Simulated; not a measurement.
# Ta2Tl4S11: field gradients at two levels of theory

Cell: a computed structure from the Materials Project (it need not be an observed phase), ions relaxed with PBE at fixed cell.

Space group P-1 (No. 2); a = 8.0019, b = 9.0165, c = 13.3193 Å, α = 72.13°, β = 89.21°, γ = 85.25°.

```
site  Wyckoff  site symmetry       x       y       z
 Ta1       2i              1  0.6655  0.8890  0.8095
 Ta3       2i              1  0.8751  0.6374  0.6954
 Tl5       2i              1  0.7597  0.5791  0.4153
 Tl7       2i              1  0.4993  0.7276  0.1142
 Tl9       2i              1  0.7844  0.0339  0.4270
Tl11       2i              1  0.9418  0.2366  0.0226
 S13       2i              1  0.9938  0.2906  0.4664
 S15       2i              1  0.6100  0.8102  0.6288
 S17       2i              1  0.9527  0.3548  0.7537
 S19       2i              1  0.8961  0.5114  0.1856
 S21       2i              1  0.6044  0.5709  0.6482
 S23       2i              1  0.6360  0.1364  0.6668
 S25       2i              1  0.2718  0.0425  0.0434
 S27       2i              1  0.4778  0.6828  0.8819
 S29       2i              1  0.2694  0.3997  0.1116
 S31       2i              1  0.0422  0.1333  0.2535
 S33       2i              1  0.4125  0.0708  0.7468
```

One atom of each set is listed.

First run. Computed with an electronic-structure code: DFT, PBE, plane waves and PAW, scalar-relativistic, 420 eV cutoff, Γ-centred 4×4×3 k-points, Fermi–Dirac smearing 0.02 eV.

```tsv
site	V_zz (10²¹ V/m²)	η
Ta1	13.84	0.49
Ta3	15.41	0.55
Tl5	-6.24	0.40
Tl9	8.46	0.65
Tl11	13.53	0.89
S13	-4.16	0.48
S17	22.8	0.42
S19	21.8	0.35
S21	21.9	0.40
S23	23.8	0.40
S25	3.69	1.00
S27	22.9	0.42
S31	-6.35	0.16
S33	21.6	0.48
```

Second run. The same atoms and settings, except that the functional is r2SCAN and the cutoff is 500 eV.

Question: Given the first result, estimate the second.

Answer: 

| site | V_zz | η | change of V_zz |
| --- | --- | --- | --- |
| Ta1 | 14.56 | 0.45 | +0.72 |
| Ta3 | 16.06 | 0.48 | +0.65 |
| Tl5 | -6.53 | 0.44 | -0.29 |
| Tl9 | 8.07 | 0.67 | -0.39 |
| Tl11 | 13.59 | 0.85 | +0.06 |
| S13 | -3.36 | 0.54 | +0.80 |
| S17 | 23.3 | 0.44 | +0.48 |
| S19 | 22.3 | 0.37 | +0.57 |
| S21 | 22.5 | 0.42 | +0.61 |
| S23 | 24.3 | 0.41 | +0.51 |
| S25 | 3.16 | 0.87 | -0.53 |
| S27 | 23.5 | 0.44 | +0.66 |
| S31 | -6.72 | 0.12 | -0.37 |
| S33 | 22.1 | 0.50 | +0.52 |

The largest change of V_zz is on S13, from -4.16 to -3.36. In per cent, |V_zz| changes by +4 to +5 on Ta, -5 to +5 on Tl, -19 to +6 on S (all sites that start above 0.5). The table leaves out 3 of the 17 sites, with |V_zz| up to 21.90; their tensors move by 0.55 at most along any direction. The statements above cover all sites.

Spin–orbit coupling is left out, which by the program's warning shifts gradients at and beside heavy atoms such as Tl by some per cent, and by up to a factor of two. With these PAW files V_zz is typically within 2 to 3 % of all-electron values, but misses above 10 % occur on Ta.
For the second run: The largest force is 0.3 eV/Å, so the atoms aren't at the calculated equilibrium and relaxing them would move these values.

Cost: of two timed runs behind this (inputs of 34 atoms), the shorter took 4 min of wall time and the longer 7.1 min, on 4 threads of Arm Neoverse V2. Launch command: `dft run input.yaml --threads 4 --pin off --max-ram 8192MiB --backend cpu --events-out ev --progress --plain --runs-dir out`. The hosts were shared, so the times are rough. The program was a development build.
